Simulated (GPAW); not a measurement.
The system is Ti.

```
Ti
1.0
     2.95000    0.00000    0.00000
    -1.47500    2.55477    0.00000
     0.00000    0.00000    4.68000
Ti
2
Direct
  0.66667 0.33333 0.75000
  0.33333 0.66667 0.25000
```

```yaml
Program: GPAW 26.7.0
Task: relaxation of cell and atoms
Functional: AM05
Dispersion: D4
Potentials_or_basis: PAW data sets generated in the run's folder for this functional
Cutoff: 600 eV
Basis: pw
k_mesh: 7 × 7 × 4
Occupations: fermi-dirac, width 0.05 eV
Spin: no spin polarisation
```

At the start: pressure -6.9 GPa; volume 17.64 Å³/atom.

Q: Where does the relaxation end?

A: Over 20 steps the energy falls by 18.3 meV/atom and the volume is 16.58 Å³/atom (-6.0 %); space group P6_3/mmc (No. 194, to 0.05 Å).

The path:
```csv
step,energy change (eV),largest force (eV/Å),pressure (GPa),volume (Å³)
1,0.0000,0.0000,-6.88,35.27
2,-0.0132,0.0001,-5.75,34.87
3,-0.0300,0.0001,-3.56,34.16
4,-0.0364,0.0001,-0.52,33.26
5,-0.0249,0.0003,2.88,32.38
6,-0.0258,0.0001,2.74,32.42
7,-0.0273,0.0001,2.46,32.49
8,-0.0295,0.0001,2.06,32.59
9,-0.0316,0.0001,1.56,32.71
10,-0.0339,0.0001,1.00,32.86
11,-0.0357,0.0001,0.39,33.02
12,-0.0367,0.0000,-0.22,33.18
13,-0.0367,0.0000,-0.21,33.18
14,-0.0367,0.0001,-0.21,33.18
15,-0.0367,0.0001,-0.20,33.18
16,-0.0367,0.0000,-0.19,33.17
17,-0.0367,0.0000,-0.18,33.17
18,-0.0367,0.0000,-0.16,33.17
19,-0.0367,0.0000,-0.15,33.16
20,-0.0367,0.0000,-0.13,33.16
```

Final structure:
```yaml
crystal:
  lattice:
    - [2.88358, 0.00000, 0.00000]
    - [-1.44179, 2.49725, 0.00000]
    - [0.00000, 0.00000, 4.60448]
  atoms:
    - { symbol: Ti, position: [0.66667, 0.33333, 0.75000] }
    - { symbol: Ti, position: [0.33333, 0.66667, 0.25000] }
```

Caveat: the real-space grid changes only in steps as the cell moves; pairwise dispersion overbinds metals, which lowers pressure and volume.

Timing: the AM05+D4 cell relaxation behind this (2 atoms in its input) took 2.8 min on one thread of AMD EPYC 7R43 (Zen 3). The host was shared, so the time is rough.
